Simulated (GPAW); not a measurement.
# SmAg (Pm-3m) in GPAW: convergence with bands over the usual count

Aim: find how far bands over the usual count must go before the results for SmAg settle, at LDA. This setting moves, with any that are tied to it; all else stays.

Program: GPAW 26.7.0. These are calculated values, not measurements. Logs are shortened: lines on timing, memory, paths and dates and some standing lists are left out, and cuts for length are marked. The log counts tension as positive stress, the text compression.

## Step 1: Starting point

The structure is cubic, space group Pm-3m (No. 221). Conventional cell: a = 3.673 Å, b = 3.673 Å, c = 3.673 Å, α = 90.00°, β = 90.00°, γ = 90.00°. Sm (site symmetry m-3m) has 8 Ag at 3.18 Å as nearest neighbours. Around Ag (site symmetry m-3m) lie 8 Sm at 3.18 Å.

## Step 2: With bands over the usual count 0.72

Contents of run.py:

```python
from ase.dft.bandgap import bandgap
from ase.io import read, write
from ase.units import GPa
from gpaw import GPAW, PW

atoms = read('SmAg.xyz')
atoms.set_initial_magnetic_moments([5.0, 0.0])

calc = GPAW(mode=PW(800),
            xc='LDA',
            kpts={'size': (6, 6, 6), 'gamma': True},
            occupations={'name': 'fermi-dirac', 'width': 0.05},
            nbands=24,
            convergence={'density': 1e-05, 'energy': 1e-05},
            maxiter=100,
            txt='gpaw.txt')
atoms.calc = calc
energy = atoms.get_potential_energy()
forces = atoms.get_forces()
stress = atoms.get_stress()
calc.write('gs.gpw')
write('result.traj', atoms)
print(f'Energy: {energy:.6f} eV')
print('Forces (eV/A):')
print(forces.round(4))
print('Stress (GPa):', (stress / GPa).round(3))
print('Moments:', calc.get_magnetic_moments().round(3))
print('Fermi level:', round(calc.get_fermi_level(), 4), 'eV')
print(f'Gap: {bandgap(calc)[0]:.4f} eV, direct: {bandgap(calc, direct=True)[0]:.4f} eV')
```

Contents of SmAg.xyz:

```xyz
2
Lattice="3.6730000000 0.0000000000 0.0000000000 0.0000000000 3.6730000000 0.0000000000 0.0000000000 0.0000000000 3.6730000000" Properties=species:S:1:pos:R:3 pbc="T T T"
Sm     1.8365000000      1.8365000000      1.8365000000
Ag     0.0000000000      0.0000000000      0.0000000000
```

Potentials or basis: the program's PAW data sets (release 1.2.1) made for this functional, pw.

On the command line:

```console
$ OMP_NUM_THREADS=1 python run.py
```

Run time: 53 s. Hardware: 1 thread of Arm Neoverse V2, shared host; peak memory 0.23 GiB.

Results:

| Item | Value |
| --- | --- |
| Free energy | -12.7511 eV |
| Pressure | -1.7 GPa |
| Band gap on the k mesh | none (metal or under the smearing width) |
| Net moment | 6.15 μB per cell |
| Site moments | Sm +5.55; Ag +0.05 μB |

## Step 3: With bands over the usual count 0.8

run.py: that of step 2 with these lines changed.

```diff
@@ -12,3 +12,3 @@
             occupations={'name': 'fermi-dirac', 'width': 0.05},
-            nbands=24,
+            nbands=26,
             convergence={'density': 1e-05, 'energy': 1e-05},
```

SmAg.xyz is that of step 2.

Potentials or basis: the program's PAW data sets (release 1.2.1) made for this functional, pw.

On the command line:

```console
$ OMP_NUM_THREADS=1 python run.py
```

Run time: 58 s. Hardware: 1 thread of Arm Neoverse V2, shared host; peak memory 0.23 GiB.

Results (log left out):

```yaml
Free_energy: -12.7511 eV
Pressure: -1.7 GPa
Band_gap_on_the_k_mesh: none (metal or under the smearing width)
Net_moment: 6.15 μB per cell
Site_moments: Sm +5.55; Ag +0.05 μB
```

## Step 4: With bands over the usual count 0.9

run.py: that of step 3 with these lines changed.

```diff
@@ -12,3 +12,3 @@
             occupations={'name': 'fermi-dirac', 'width': 0.05},
-            nbands=26,
+            nbands=29,
             convergence={'density': 1e-05, 'energy': 1e-05},
```

SmAg.xyz is that of step 3.

On the command line:

```console
$ OMP_NUM_THREADS=1 python run.py
```

It took 65 s on 1 thread of Arm Neoverse V2, shared host; peak memory 0.24 GiB.

It converged, with:

```
Free energy            : -12.7511 eV
Pressure               : -1.7 GPa
Band gap on the k mesh : none (metal or under the smearing width)
Net moment             : 6.15 μB per cell
Site moments           : Sm +5.55; Ag +0.05 μB
```

## Step 5: With bands over the usual count 1

run.py: that of step 4 with these lines changed.

```diff
@@ -12,3 +12,3 @@
             occupations={'name': 'fermi-dirac', 'width': 0.05},
-            nbands=29,
+            nbands=33,
             convergence={'density': 1e-05, 'energy': 1e-05},
```

SmAg.xyz is that of step 4.

On the command line:

```console
$ OMP_NUM_THREADS=1 python run.py
```

It took 77 s on 1 thread of Arm Neoverse V2, shared host; peak memory 0.24 GiB.

It converged, with:

* Free energy: -12.7511 eV
* Pressure: -1.7 GPa
* Band gap on the k mesh: none (metal or under the smearing width)
* Net moment: 6.15 μB per cell
* Site moments: Sm +5.55; Ag +0.05 μB

## Step 6: With bands over the usual count 1.3

run.py: that of step 5 with these lines changed.

```diff
@@ -12,3 +12,3 @@
             occupations={'name': 'fermi-dirac', 'width': 0.05},
-            nbands=33,
+            nbands=42,
             convergence={'density': 1e-05, 'energy': 1e-05},
```

SmAg.xyz is that of step 5.

Potentials or basis: the program's PAW data sets (release 1.2.1) made for this functional, pw.

On the command line:

```console
$ OMP_NUM_THREADS=1 python run.py
```

Wall time 93 s (1 thread of Arm Neoverse V2, shared host); peak memory 0.26 GiB.

Results (log left out):

| Quantity | Value |
| --- | --- |
| Free energy | -12.7511 eV |
| Pressure | -1.7 GPa |
| Band gap on the k mesh | none (metal or under the smearing width) |
| Net moment | 6.15 μB per cell |
| Site moments | Sm +5.55; Ag +0.05 μB |

## Step 7: With bands over the usual count 1.7

run.py: that of step 6 with these lines changed.

```diff
@@ -12,3 +12,3 @@
             occupations={'name': 'fermi-dirac', 'width': 0.05},
-            nbands=42,
+            nbands=55,
             convergence={'density': 1e-05, 'energy': 1e-05},
```

SmAg.xyz is that of step 6.

On the command line:

```console
$ OMP_NUM_THREADS=1 python run.py
```

Run time: 2.1 min. Hardware: 1 thread of Arm Neoverse V2, shared host; peak memory 0.28 GiB.

The run converged. Its results:

```
Free energy            : -12.7511 eV
Pressure               : -1.7 GPa
Band gap on the k mesh : none (metal or under the smearing width)
Net moment             : 6.15 μB per cell
Site moments           : Sm +5.55; Ag +0.05 μB
```

## Step 8: With bands over the usual count 2.5

run.py: that of step 7 with these lines changed.

```diff
@@ -12,3 +12,3 @@
             occupations={'name': 'fermi-dirac', 'width': 0.05},
-            nbands=55,
+            nbands=81,
             convergence={'density': 1e-05, 'energy': 1e-05},
```

SmAg.xyz is that of step 7.

Potentials or basis: the program's PAW data sets (release 1.2.1) made for this functional, pw.

On the command line:

```console
$ OMP_NUM_THREADS=1 python run.py
```

gpaw.txt:

```text
__  _  _
 | _ |_)|_||  |
 |__||  | ||/\| - 26.7.0

Input parameters:
  mode=PW(ecut=800.0),
  convergence={'density': 1e-05, 'energy': 1e-05},
  kpts=MonkhorstPack(size=(6, 6, 6), gamma=True),
  maxiter=100,
  nbands=81,
  occupations=Occupations(name='fermi-dirac', width=0.05),
  xc=XC(name='LDA')

Diagonalizing LCAO Hamiltonian
Converting LCAO to pw mode
   .--------.
  /|        |
 * |        |
 | |   Sm   |
 | |        |
 | .--------.
 |/        /
 Ag-------*

Atoms  # Å, Bohr magnetons
|   | symbol |        x |        y |        z |    initial magnetic moments |
|---|--------|----------|----------|----------|-----------------------------|
| 0 |     Sm | 1.836500 | 1.836500 | 1.836500 | ( 0.0000,  0.0000,  5.0000) |
| 1 |     Ag | 0.000000 | 0.000000 | 0.000000 | ( 0.0000,  0.0000,  0.0000) |

Unit cell  # Å
| periodic |        x |        y |        z |  lengths |    angles |
|----------|----------|----------|----------|----------|-----------|
|      yes | 3.673000 | 0.000000 | 0.000000 | 3.673000 | 90.000000 |
|      yes | 0.000000 | 3.673000 | 0.000000 | 3.673000 | 90.000000 |
|      yes | 0.000000 | 0.000000 | 3.673000 | 3.673000 | 90.000000 |

Number of symmetries: 48
Symmetry operations  # r_c * U_cc + t_c -> r_c
|    | kind |            matrix            |
|----|------|------------------------------|
|  0 |  E   |  1, 0, 0,  0, 1, 0,  0, 0, 1 |
|  1 |  σ   |  1, 0, 0,  0, 1, 0,  0, 0,-1 |
|  2 |  σ   |  1, 0, 0,  0, 0, 1,  0, 1, 0 |
|  3 |  C4  |  1, 0, 0,  0, 0, 1,  0,-1, 0 |
|  4 |  C4  |  1, 0, 0,  0, 0,-1,  0, 1, 0 |
|  5 |  σ   |  1, 0, 0,  0, 0,-1,  0,-1, 0 |
|  6 |  σ   |  1, 0, 0,  0,-1, 0,  0, 0, 1 |
|  7 |  C2  |  1, 0, 0,  0,-1, 0,  0, 0,-1 |
|  8 |  σ   |  0, 1, 0,  1, 0, 0,  0, 0, 1 |
|  9 |  C2  |  0, 1, 0,  1, 0, 0,  0, 0,-1 |
| 10 |  C3  |  0, 1, 0,  0, 0, 1,  1, 0, 0 |
| 11 |  S6  |  0, 1, 0,  0, 0, 1, -1, 0, 0 |
[... 185 lines left out ...]
|iter:  12| |  -12.695530c| -8.73c| -3.37 |  +6.1440|
|iter:  13| |  -12.695551c| -8.64c| -3.59 |  +6.1549|
|iter:  14| |  -12.695567c| -7.82c| -4.18 |  +6.1549|
|iter:  15| |  -12.695571c| -8.51c| -4.75 |  +6.1549|
|iter:  16| |  -12.695571c| -9.68c| -5.78c|  +6.1548|

Converged in 16 steps
Energy contributions relative to reference atoms: (reference = -428005.981345)

Energy contributions:
  Kinetic:         -14.309939
  Coulomb:          12.557214
  Zero:              0.685073
  External:          0.000000
  Xc:              -11.572408
  Entropy:          -0.111021
  Spinorbit:         0.000000
  ----------------------------
  Free energy:     -12.751082
  Extrapolated:    -12.695571

dipole moment: (-11.689498, -11.689498, -11.689498)  # |e|*Ang

Total magnetic moment: (0.000000, 0.000000, 6.154849)

Local magnetic moments
|        x |        y |        z |
|----------|----------|----------|
| 0.000000 | 0.000000 | 5.554249 |  # Sm   0
| 0.000000 | 0.000000 | 0.052526 |  # Ag   1

Fermi level: 8.751
Eigenvalues  # (at kpt = [0.000, 0.000, 0.000])
| band index |      eig [eV] | occ [0-1] |      eig [eV] | occ [0-1] |
|------------|---------------|-----------|---------------|-----------|
|          0 |       -47.141 |     1.000 |       -47.126 |     1.000 |
|        ... |               |           |               |           |
|          9 |         3.237 |     1.000 |         3.339 |     1.000 |
|         10 |         3.987 |     1.000 |         4.034 |     1.000 |
|         11 |         3.987 |     1.000 |         4.034 |     1.000 |
|         12 |         3.987 |     1.000 |         4.034 |     1.000 |
|         13 |         8.563 |     0.977 |        10.189 |     0.000 |
|         14 |         8.563 |     0.977 |        10.189 |     0.000 |
|         15 |         8.563 |     0.977 |        12.105 |     0.000 |
|         16 |         8.603 |     0.951 |        12.105 |     0.000 |
|         17 |         8.603 |     0.951 |        12.105 |     0.000 |
|         18 |         8.603 |     0.951 |        12.199 |     0.000 |
|         19 |         8.697 |     0.748 |        12.199 |     0.000 |
|         20 |         9.465 |     0.000 |        12.199 |     0.000 |
|         21 |         9.465 |     0.000 |        12.414 |     0.000 |
|         22 |        13.923 |     0.000 |        14.978 |     0.000 |
|         23 |        13.923 |     0.000 |        14.978 |     0.000 |
|        ... |               |           |               |           |
|         80 |        62.369 |     0.000 |        62.846 |     0.000 |

No gap
No difference between direct/indirect transitions

Forces  # eV/Ang
|        x |       y |       z |
|----------|---------|---------|
|  0.00000 | 0.00000 | 0.00000 |  # Sm   0
| -0.00000 | 0.00000 | 0.00000 |  # Ag   1

Stress tensor  # eV/Ang^3
|        x |        y |        z |
|----------|----------|----------|
| 0.010537 | 0.000000 | 0.000000 |
| 0.000000 | 0.010537 | 0.000000 |
| 0.000000 | 0.000000 | 0.010537 |

# Writing to gs.gpw (mode='')
```

Wall time 3.2 min (1 thread of Arm Neoverse V2, shared host); peak memory 0.33 GiB.

What came out:

```
Free energy            : -12.7511 eV
Pressure               : -1.7 GPa
Band gap on the k mesh : none (metal or under the smearing width)
Net moment             : 6.15 μB per cell
Site moments           : Sm +5.55; Ag +0.05 μB
```

## Step 9: Summary

```csv
bands over the usual count,"energy less the tightest run, at zero smearing (meV/atom)",SCF cycles,CPU time (s),peak memory (GiB)
0.72,0.00,15,53,0.23
0.8,0.00,15,58,0.23
0.9,0.00,15,65,0.24
1,0.00,15,77,0.24
1.3,0.00,15,93,0.26
1.7,0.00,16,130,0.28
2.5,0.00,16,190,0.33
```

Against the tightest run, the energy stays within 1 meV/atom from 0.72 on. The tightest run that finished is the yardstick and may itself not be fully converged.

Caveats: one-centre terms of the f shell are cut off; the magnetic or orbital state may not be the lowest; spin-orbit coupling is left out, which moves the levels of the heavy elements; without U or exact exchange the f levels are misplaced, which can close gaps and shift moments and volumes.
